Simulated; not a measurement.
## Stress against strain in BN

```yaml
crystal:
  lattice:
    - [0.00000, 1.80750, 1.80750]
    - [1.80750, 0.00000, 1.80750]
    - [1.80750, 1.80750, 0.00000]
  atoms:
    - { symbol: B, position: [0.00000, 0.00000, 0.00000] }
    - { symbol: N, position: [0.75000, 0.75000, 0.75000] }
```

Atoms are numbered in the order listed.

Conventional cell: a = 3.615 Å, b = 3.615 Å, c = 3.615 Å, α = 90.00°, β = 90.00°, γ = 90.00°. B (atom 1) has 4 N at 1.57 Å as nearest neighbours. Around N (atom 2) lie 4 B at 1.57 Å.

The geometry is COD entry 9008834, unchecked; take it as a test cell.

The calculation used DFT, PBEsol, all-electron LAPW, scalar-relativistic.

Sampling and basis: a Γ-centred 13×13×13 k mesh, Fermi–Dirac smearing of 0.03 eV, basis error target 1 meV/atom, no spin polarisation.

The strain is applied along the Cartesian axes of the cell as listed (the other components stay zero). Fractional coordinates are held (clamped ions).

σ is the change of stress from the unstrained cell, whose pressure is -2.93 GPa (positive in compression); in σ tension is positive, so slopes are stress–strain coefficients at that pressure.

Only quantities that a quadratic follows smoothly over the whole series are listed; rougher ones are left out.

```
εxx = εyy  σzz (GPa)  σxx (GPa)
  -0.0300     -11.92     -32.34
  -0.0200      -7.58     -20.68
  -0.0100      -3.62      -9.92
   0.0000       0.00       0.00
   0.0100       3.30       9.14
   0.0300       9.03      25.30
```

Task: Fit the series and read off the stiffness at zero strain.

Result: Least-squares fits y = p0 + p1 x + p2 x² to the rows give σzz (GPa): p1 = 349, p2 = -1600; σxx (GPa): p1 = 959, p2 = -3900. So 2 C12 = 349 GPa and C11 + C12 = 959 GPa.

Task: One run, at εxx = εyy = 0.0200, is withheld. Predict its row.

Result: The fits give 6.34, 17.63; the run gave 6.30, 17.56.

Cost: 7 timed runs behind this (inputs of 2 atoms) needed 6.5 to 13 s of wall time each (median 12 s), on one thread of Intel Xeon 6975P-C (Granite Rapids). Launch command: `dft run input.yaml --threads 1 --pin off --max-ram 3072MiB --backend cpu --events-out ev --progress --plain --runs-dir out`. The hosts were shared with other jobs. The program was a development build.
